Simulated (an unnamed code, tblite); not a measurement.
## A script for BaZnAsF (GFN2-xTB)

These are simulated results from tblite 0.8.0, not measurements. The cell began as a database structure and was relaxed with r2SCAN in plane waves (unnamed code). It may be hypothetical. All runs are without spin polarisation.

Space group P4/nmm (No. 129), tetragonal; a = 4.235 Å, c = 9.557 Å in the conventional setting, 21.42 Å³ an atom. Ba is surrounded by 4 F at 2.63 Å and 4 As at 3.46 Å; Zn is surrounded by 4 As at 2.58 Å; As is surrounded by 4 Zn at 2.58 Å and 4 Ba at 3.46 Å; F is surrounded by 4 Ba at 2.63 Å.

tblite solves periodic systems at the zone centre alone, so the script builds a cluster of 2×2×1 conventional cells (32 atoms), which folds in a coarse mesh of k points.

Input script:

```python
import json
from ase import Atoms
from ase.build import make_supercell
from ase.units import Bohr, GPa, Hartree
from tblite.interface import Calculator

atoms = Atoms(['Ba', 'Ba', 'Zn', 'Zn', 'As', 'As', 'F', 'F'],
              cell=[[4.234958, 0.0, 0.0], [0.0, 4.234958, 0.0], [0.0, 0.0, 9.556619]],
              scaled_positions=[[0.0, 0.5, 0.836534], [0.5, -0.0, 0.163466], [0.5, 0.5, 0.5], [-0.0, 0.0, 0.5], [-0.0, 0.5, 0.345452], [0.5, -0.0, 0.654548], [0.5, 0.5, 0.0], [0.0, 0.0, 0.0]],
              pbc=True)
cluster = make_supercell(atoms, [[2, 0, 0], [0, 2, 0], [0, 0, 1]])
calc = Calculator('GFN2-xTB', cluster.numbers, cluster.positions / Bohr, lattice=cluster.cell[:] / Bohr, periodic=cluster.pbc)
calc.set('temperature', 0.02 / Hartree)
calc.set('max-iter', 150)
res = calc.singlepoint()
levels = res.get('orbital-energies') * Hartree
nv = round(res.get('orbital-occupations').sum() / 2)
cells = len(cluster) // len(atoms)
out = {'energy_per_cell': res.get('energy') * Hartree / cells, 'homo': levels[nv - 1], 'lumo': levels[nv],
       'stress': (-res.get('virial') * Hartree / cluster.get_volume() / GPa).tolist(), 'charges': res.get('charges')[:len(atoms)].tolist(), 'electrons': 2 * nv / cells}
json.dump(out, open('results.json', 'w'))
for key, value in out.items():
    print(key, value)
```

Command: `python run.py`.

What it printed:

```
------------------------------------------------------------
  cycle        total energy    energy error   density error
------------------------------------------------------------
      1     -58.84343658509  -5.8896958E+01   8.3189139E-01
      2     -63.79827835500  -4.9548418E+00   6.0529989E-01
      3     -65.69752518971  -1.8992468E+00   3.1635044E-01
      4     -65.25577117710   4.4175401E-01   4.5256228E-01
      5     -65.85769666746  -6.0192549E-01   9.3985033E-02
      6     -65.67577548911   1.8192118E-01   1.4470559E-01
      7     -65.58141058903   9.4364900E-02   1.1605490E-01
      8     -65.92002689943  -3.3861631E-01   6.9418526E-02
      9     -65.91957609336   4.5080607E-04   4.6539244E-02
     10     -65.92324467506  -3.6685817E-03   2.4615156E-02
     11     -65.92700905866  -3.7643836E-03   7.8574705E-03
     12     -65.92763064378  -6.2158511E-04   5.3765021E-03
     13     -65.92765601376  -2.5369978E-05   5.2500633E-03
     14     -65.92755238951   1.0362424E-04   5.4305262E-03
     15     -65.92749862902   5.3760496E-05   5.4509521E-03
     16     -65.92763236809  -1.3373907E-04   3.4788058E-03
     17     -65.92773353497  -1.0116688E-04   1.2584154E-03
     18     -65.92773976321  -6.2282360E-06   1.3170331E-03
     19     -65.92774088844  -1.1252380E-06   1.1712408E-03
     20     -65.92774523491  -4.3464701E-06   7.8870365E-04
     21     -65.92774426250   9.7241468E-07   5.4362668E-04
     22     -65.92774727866  -3.0161602E-06   5.6438840E-04
     23     -65.92774509765   2.1810133E-06   6.5168435E-04
     24     -65.92774528784  -1.9019724E-07   6.3607745E-04
     25     -65.92774919906  -3.9112205E-06   4.8324812E-04
     26     -65.92775013046  -9.3139627E-07   3.5148659E-04
     27     -65.92775035310  -2.2264162E-07   2.9703380E-04
     28     -65.92775035735  -4.2461608E-09   1.7403614E-04
     29     -65.92775032906   2.8285200E-08   1.1133123E-04
     30     -65.92775039142  -6.2362176E-08   9.1582166E-05
     31     -65.92775036257   2.8859006E-08   7.6137651E-05
     32     -65.92775045637  -9.3806477E-08   3.9620495E-05
     33     -65.92775048871  -3.2335336E-08   1.9738837E-05
------------------------------------------------------------

energy_per_cell -448.4963670665975
homo -9.2975823206795
lumo -9.297582319040838
stress [[-4.353086520825294, -4.1547749089683093e-07, -2.6748186457080695e-06], [-4.154774907760371e-07, -4.353086520825494, 2.674818892195513e-06], [-2.674818645913368e-06, 2.674818892310766e-06, -9.734727209754869]]
charges [0.5626393391078703, 0.5626458455630697, 0.1904552670524663, 0.1904667663038408, -0.4569466421423116, -0.4569624310461762, -0.2961558873118717, -0.2961609693540519]
electrons 32.0
```

The cycle table is in hartree for the whole cluster, and the lines after it are in eV (the energy for one cell). The printed stress is in GPa and positive in compression, and the pressure is its mean diagonal.

GFN2-xTB gives no gap at the points read. On the same cell, plane-wave PBE (unnamed code, 6×6×4 k points and the special points) gives a gap of 0.26 eV and r2SCAN a gap of 0.59 eV; on shared hosts these took about 25 and 49 core-seconds on the 8-atom cell. Spin-orbit coupling, left out in all these runs, can cut or reorder the gap by tenths of an eV, up to about 1 eV with Pb or Bi.

The same script was run on cells scaled at fixed shape and fractional coordinates:

```csv
volume (Å³/atom),energy (meV/atom),"pressure (GPa, positive in compression)",gap (eV)
18.85,-98.8,-6.50,0.00
20.14,-48.8,-6.13,0.00
21.42,0.0,-6.15,0.00
22.71,49.2,-6.12,0.00
24.00,97.9,-6.03,0.00
```

The minimum lies beyond the smallest of these volumes.

xTB was fitted mostly to molecules, and a small cluster samples few k points, so gaps, pressures and kinks along a curve can be far from a solid's.

The runs are scalar-relativistic, without spin-orbit coupling.
